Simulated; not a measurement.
Runs of the program on EuS. It takes space group Fm-3m (No. 225, cubic). Conventional cell: a = 5.957 Å, b = 5.957 Å, c = 5.957 Å, α = 90.00°, β = 90.00°, γ = 90.00°. Eu (site symmetry m-3m) has 6 S at 2.98 Å as nearest neighbours. Around S (site symmetry m-3m) lie 6 Eu at 2.98 Å.

```csv
task,level,cell,gap on the mesh (eV),pressure (GPa),moment (μB),relaxed volume (Å³/atom)
relaxation of cell and atoms,PBEsol+D4,relaxed,-,0.0,6.90,(b)
relaxation of cell and atoms,PBEsol+D3(BJ),relaxed,-,0.0,6.88,22.44
single point,PBE,as given,none,-2.5,6.98,-
single point,PBE,"atoms moved at random, drawn with an rms of 0.05 Å",none,-2.5,6.98,-
relaxation of cell and atoms,PBE+D4,relaxed,none,0.0,6.95,(a)
```

Alike in all rows: potentials or basis built-in PAW; spin collinear, ferromagnetic start; k mesh 8 × 8 × 8; cutoff (eV) 420; smearing fermi-dirac 0.05 eV.

Problem. Estimate the missing entries.

Solution. (a) 24.06; (b) 22.96.

Caveats: spin-orbit coupling is left out, which moves the levels of the heavy elements; a cell with one magnetic atom can't hold antiferromagnetic order, which such compounds often take; without U or exact exchange the f levels are misplaced, which can close gaps and shift moments and volumes; the plane-wave basis is chosen anew once the cell has moved, so the energies of steps on either side of that aren't comparable (some runs); the PAW data sets come from PBE, with cores solved anew for the run's functional, which leaves a small shift of forces and pressure (some runs); the volume moved by -13 % from the deposited cell, more than functionals usually miss (some runs); the volume moved by over 15 % (some runs).

A k mesh can miss the band edges, and the runs leave out spin-orbit coupling on Eu.

A gap of «none» marks a metal or a gap under the smearing width.

Wall time of the runs with 2 atoms in the input: PBEsol+D3(BJ) cell relaxation, 11 s on 2 threads; PBEsol+D4 cell relaxation, 11 s on 2 threads; PBE+D4 cell relaxation, 12 s on 2 threads; PBE single point (2 runs), 5.6 to 63 s each on one thread. They ran on Arm Neoverse V1 or Intel Xeon at 2.3 GHz. Launch command of the longest: `dft run input.yaml --threads 1 --pin off --max-ram 3584MiB --backend cpu --events-out ev --progress --plain --runs-dir out`. Each time covers all that its run computed. The hosts were shared, and the program was a development build.
